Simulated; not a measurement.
## SrHfO3: do the settings matter for the field gradients?

Cell: an entry of the Crystallography Open Database (COD), ions relaxed with PBE at fixed cell.

Space group Cmcm (No. 63); a = 8.1741, b = 8.1974, c = 8.1797 Å.

```csv
site,Wyckoff,site symmetry,x,y,z
Sr1,4c,m2m,0.5000,0.4885,0.2500
Sr3,4c,m2m,0.5000,0.9932,0.2500
Hf,8d,-1,0.2500,0.2500,0.0000
O9,8g,..m,0.2956,0.2548,0.2500
O13,8f,m..,0.5000,0.7130,0.0435
O17,8e,2..,0.2904,0.0000,0.0000
```

One atom of each set is listed; the run and its k-mesh use a cell of 20 atoms with edges of 5.79, 5.79, 8.18 Å.

Reference run. Level of theory: DFT, PBE, plane waves and PAW, scalar-relativistic, 420 eV cutoff, Γ-centred 4×4×3 k-points, Fermi–Dirac smearing 0.02 eV.

Q: The input is changed as follows: `hamiltonian.hubbard`: not typed → {sites: [{species: Hf, l: d, u_eff: 5.0}], double_counting: fll}. What happens to V_zz (10²¹ V/m²) and η?

A: 

```json
{"site": "Sr1", "V_zz reference": "-8.84", "η reference": "0.64", "V_zz changed": "-9.13", "η changed": "0.65"}
{"site": "Sr3", "V_zz reference": "-2.82", "η reference": "0.97", "V_zz changed": "2.95", "η changed": "0.99"}
{"site": "Hf", "V_zz reference": "4.29", "η reference": "0.64", "V_zz changed": "4.32", "η changed": "0.61"}
{"site": "O9", "V_zz reference": "0.63", "η reference": "0.34", "V_zz changed": "-0.76", "η changed": "0.72"}
{"site": "O13", "V_zz reference": "-1.03", "η reference": "0.69", "V_zz changed": "-1.48", "η changed": "0.62"}
{"site": "O17", "V_zz reference": "-0.71", "η reference": "0.39", "V_zz changed": "0.52", "η changed": "0.42"}
```

The largest change of V_zz along a kept axis is on O17, from -0.71 to 0.52. In per cent, |V_zz| changes by +3 on Sr, +1 on Hf, +43 on O (all sites that start above 0.5, bar those whose gradient vanishes or changes sign or whose main axis turns by over 40°). On O13, O17 V_xx and V_yy change places (or their axes turn by over 50°), so the two values of η hide a larger change. V_zz changes sign on O17 (axis turned by 29°). On Sr3, O9 the largest principal value lies along another axis in the second run, so the two V_zz can't be compared directly. Its pressure is 7 GPa, against 3 GPa in the reference run.

On the reference run: Without spin–orbit coupling the gradients at and beside Hf can be off by some per cent, at some sites by more. The database positions were far from equilibrium, so the relaxed structure may not be the compound's real one.

Of two timed runs behind this (inputs of 20 atoms), the shorter took 56 s of wall time and the longer 2.2 min, on one thread of Intel Xeon Platinum 8488C (Sapphire Rapids). Launch command: `dft run input.yaml --threads 1 --pin off --max-ram 3072MiB --backend cpu --events-out ev --progress --plain --runs-dir out`. The hosts were shared, so the times are rough. The program was a development build.
